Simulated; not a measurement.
A run of the program is set up as follows.

input.yaml

```yaml
crystal:
  lattice:
    - [5.3031, 0.0, 0.0]
    - [0.0, 5.3031, 0.0]
    - [0.0, 0.0, 3.9348]
  atoms:
    - { symbol: W, position: [0.0, 0.5, 0.0664] }
    - { symbol: W, position: [0.5, 0.0, 0.9336] }
    - { symbol: O, position: [0.0, 0.5, 0.506] }
    - { symbol: O, position: [0.5, 0.0, 0.494] }
    - { symbol: O, position: [0.25, 0.25, 0.0] }
    - { symbol: O, position: [0.75, 0.25, 0.0] }
    - { symbol: O, position: [0.75, 0.75, 0.0] }
    - { symbol: O, position: [0.25, 0.75, 0.0] }
hamiltonian:
  xc: rpbe
  pseudopotentials: { kind: paw }
  dispersion: d4
kpoints:
  mp_grid: { grid: [5, 5, 7] }
scf:
  occupations: { method: fermi_dirac, width: 0.05 }
output:
  forces: true
  stress: true
  eigenvalues: true
  write_density: true
  write_potential: true
  elf: true
  volumetric_format: npy
relax:
  f_tol: 0.01
  max_steps: 40
  cell: { stress_tol: 0.05 }
```

Potentials or basis: built-in PAW.

Run with:

```console
$ dft run input.yaml --threads 4 --pin off --max-ram 11264MiB --backend cpu --events-out ev --progress --plain --runs-dir out
```

Question: What does it give for the relaxed volume?

Answer: 14.17 Å³/atom.

Question: What does it give for the space group after relaxing (to 0.05 Å)?

Answer: P4/nmm (No. 129).

Question: Predict the relaxed cell.

Answer: a = 5.324 Å, b = 5.324 Å, c = 4.000 Å, α = 90.00°, β = 90.00°, γ = 90.00°.

Question: What does it give for the band gap on the k mesh?

Answer: 0.66 eV, indirect (least direct gap 0.66 eV).

Final structure:
```xyz
8
Lattice="5.3244 0.0000 0.0000 0.0000 5.3244 0.0000 0.0000 0.0000 3.9996" Properties=species:S:1:pos:R:3 pbc="T T T"
W     0.0000    2.6622    0.2859
W     2.6622    0.0000    3.7136
O     0.0000    2.6622    2.0355
O     2.6622    0.0000    1.9641
O     1.3311    1.3311    0.0000
O     3.9933    1.3311    0.0000
O     3.9933    3.9933    0.0000
O     1.3311    3.9933    0.0000
```

Caveat: odd divisions of the mesh miss points on the zone boundary, where band edges often lie, so the gap on the mesh can be too wide; the plane-wave basis is chosen anew once the cell has moved, so the energies of steps on either side of that aren't comparable; the pressure holds a Pulay correction of +0.6 GPa for the finite cutoff; spin-orbit coupling is left out, which moves the levels of the heavy elements; the PAW data sets come from PBE, with cores solved anew for the run's functional, which leaves a small shift of forces and pressure. RPBE gaps usually lie below the measured ones, often by a third to a half.

Timing: a run of the RPBE+D4 cell relaxation behind this (8 atoms in its input) took 20 s on 4 threads of Arm Neoverse V1, with a peak memory of 0.48 GiB. The host was shared, so the time is rough. The program was a development build.
